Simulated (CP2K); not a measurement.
Settings test, CP2K on HgF

Simulated with CP2K 2026.2. This is a test of settings. The cell began as a measured structure and was relaxed with r2SCAN+rVV10 in plane waves (unnamed code). All runs are without spin polarisation.

It is tetragonal, I4/mmm (No. 139); conventional cell a = 3.593 Å, c = 11.015 Å, 17.77 Å³ an atom. Hg has 1 F at 2.16 Å and 1 Hg at 2.53 Å; F has 1 Hg at 2.16 Å.

The base run uses PBE in the SZV-MOLOPT-SR basis.

```
&GLOBAL
 PROJECT run
 RUN_TYPE ENERGY_FORCE
 PRINT_LEVEL LOW
&END GLOBAL
&FORCE_EVAL
 METHOD QS
 STRESS_TENSOR ANALYTICAL
 &DFT
  BASIS_SET_FILE_NAME BASIS_MOLOPT
  POTENTIAL_FILE_NAME GTH_POTENTIALS
  &QS
   EXTRAPOLATION USE_GUESS
  &END QS
  &MGRID
   CUTOFF 700
   REL_CUTOFF 50
  &END MGRID
  &XC
   &XC_FUNCTIONAL PBE
   &END XC_FUNCTIONAL
  &END XC
  &KPOINTS
   SCHEME MONKHORST-PACK 5 5 5
   SYMMETRY F
   FULL_GRID F
  &END KPOINTS
  &SCF
   ADDED_MOS 10
   EPS_SCF 1e-6
   MAX_SCF 80
   &DIAGONALIZATION
   &END DIAGONALIZATION
   &MIXING
    METHOD BROYDEN_MIXING
    ALPHA 0.3
   &END MIXING
   &SMEAR
    METHOD FERMI_DIRAC
    ELECTRONIC_TEMPERATURE [K] 232
   &END SMEAR
   &PRINT
    &ITERATION_INFO
    &END ITERATION_INFO
   &END PRINT
  &END SCF
  &PRINT
   &BAND_STRUCTURE
    FILE_NAME bands.bs
    ADDED_MOS 6
    &KPOINT_SET
     UNITS B_VECTOR
     SPECIAL_POINT 0.00000000 0.00000000 0.00000000
     NPOINTS 0
    &END KPOINT_SET
    &KPOINT_SET
     UNITS B_VECTOR
     SPECIAL_POINT 0.00000000 0.00000000 0.50000000
     NPOINTS 0
    &END KPOINT_SET
    &KPOINT_SET
     UNITS B_VECTOR
     SPECIAL_POINT 0.25000000 0.25000000 0.25000000
     NPOINTS 0
    &END KPOINT_SET
    &KPOINT_SET
     UNITS B_VECTOR
     SPECIAL_POINT 0.00000000 0.50000000 0.00000000
     NPOINTS 0
    &END KPOINT_SET
    &KPOINT_SET
     UNITS B_VECTOR
     SPECIAL_POINT 0.50000000 0.50000000 -0.50000000
     NPOINTS 0
    &END KPOINT_SET
    &KPOINT_SET
     UNITS B_VECTOR
     SPECIAL_POINT 0.27659662 0.72340338 -0.27659662
     NPOINTS 0
    &END KPOINT_SET
    &KPOINT_SET
     UNITS B_VECTOR
     SPECIAL_POINT -0.27659662 0.27659662 0.27659662
     NPOINTS 0
    &END KPOINT_SET
    &KPOINT_SET
     UNITS B_VECTOR
     SPECIAL_POINT -0.05319323 0.05319323 0.50000000
     NPOINTS 0
    &END KPOINT_SET
    &KPOINT_SET
     UNITS B_VECTOR
     SPECIAL_POINT 0.50000000 0.50000000 -0.05319323
     NPOINTS 0
    &END KPOINT_SET
   &END BAND_STRUCTURE
  &END PRINT
 &END DFT
 &SUBSYS
  &CELL
   A 6.06504256 0.00000000 0.00000000
   B 3.93689991 4.61362768 0.00000000
   C -5.00097123 -2.30681384 2.54040112
  &END CELL
  &COORD
   SCALED
   Hg 0.11483337 0.11483337 -0.00000000
   Hg 0.88516663 0.88516663 -0.00000000
   F 0.31056030 0.31056030 0.00000000
   F 0.68943970 0.68943970 0.00000000
  &END COORD
  &KIND Hg
   BASIS_SET SZV-MOLOPT-SR-GTH
   POTENTIAL GTH-PBE
  &END KIND
  &KIND F
   BASIS_SET SZV-MOLOPT-SR-GTH
   POTENTIAL GTH-PBE
  &END KIND
 &END SUBSYS
 &PRINT
  &STRESS_TENSOR
  &END STRESS_TENSOR
  &FORCES
  &END FORCES
 &END PRINT
&END FORCE_EVAL
```

Command: `cp2k.psmp -i run.inp`. It took 16 s on 2 threads of Arm Neoverse V2 (shared host), peak memory 0.69 GiB.

It converged with a gap of 1.53 eV and a pressure of 10.93 GPa (positive in compression). Pressures on CP2K's grid carry noise of some tenths of a GPa.

Each further run moved one setting: REL_CUTOFF (grid cutoff relative to the Gaussians, in Ry); XC_FUNCTIONAL (functional, with the PBE potentials kept); CUTOFF (density grid cutoff in Ry); KPOINTS (Monkhorst-Pack mesh). Changes are from the base run, which isn't itself converged in every setting; energies of another Hamiltonian, functional, basis or charge aren't compared, and those at a high electronic temperature are mostly its entropy term. CP2K's gap is over the listed points.

```json
{"setting": "REL_CUTOFF = 80", "how it ended": "converged", "gap change (eV)": "0.00", "energy change (meV/atom)": "0.0", "pressure change (GPa)": "0.00", "time (s)": "21"}
{"setting": "XC_FUNCTIONAL = OLYP", "how it ended": "converged", "gap change (eV)": "0.18", "energy change (meV/atom)": "–", "pressure change (GPa)": "3.09", "time (s)": "18"}
{"setting": "CUTOFF = 1000", "how it ended": "converged", "gap change (eV)": "0.00", "energy change (meV/atom)": "0.4", "pressure change (GPa)": "-0.02", "time (s)": "23"}
{"setting": "KPOINTS = 2x2x2", "how it ended": "converged", "gap change (eV)": "-0.05", "energy change (meV/atom)": "61.8", "pressure change (GPa)": "1.67", "time (s)": "15"}
{"setting": "KPOINTS = 3x3x3", "how it ended": "converged", "gap change (eV)": "0.02", "energy change (meV/atom)": "-7.1", "pressure change (GPa)": "-0.20", "time (s)": "15"}
{"setting": "CUTOFF = 60 (poor on purpose)", "how it ended": "converged", "gap change (eV)": "-1.22", "energy change (meV/atom)": "-9014.1", "pressure change (GPa)": "224.82", "time (s)": "8.8"}
```

REL_CUTOFF = 80 changes nothing that matters here. CUTOFF = 1000 changes nothing that matters here.

Spin-orbit coupling is left out; in compounds of Pb, Bi, Tl or Hg it can lower a gap by up to about 1 eV, split its edges or invert the bands.
